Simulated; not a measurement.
Computed with an electronic-structure code, DFT PBE, scalar-relativistic, plane waves, PAW. Settings: cutoff 420 eV, Γ-centred meshes no coarser than 0.19 Å⁻¹ for metals and 0.3 Å⁻¹ for insulators (2π included), Gaussian smearing.

These are static lattice energies at zero pressure. Larger cells and other orderings weren't all tried, so the list isn't exhaustive. The k mesh leaves about 4 meV/atom of noise in metals. No run is spin-polarised.

3 distinct structures were compared, and only named types are asked about.

Question: Which is lower for ScGe, the zinc blende or the CrB (Sc on Cr sites) structure, and by how much?

Answer: The CrB (Sc on Cr sites) structure, by 1104 meV/atom. It takes 19.3 Å³/atom against 29.9.

Cost: 5 of the runs behind this (PBE cell relaxation) took 20 s to 3.1 min of wall time each (median 32 s), on 1 to 4 threads of Intel Xeon 6975P-C (Granite Rapids) or Intel Xeon Platinum 8488C (Sapphire Rapids), where recorded. Some shared hosts; development build.
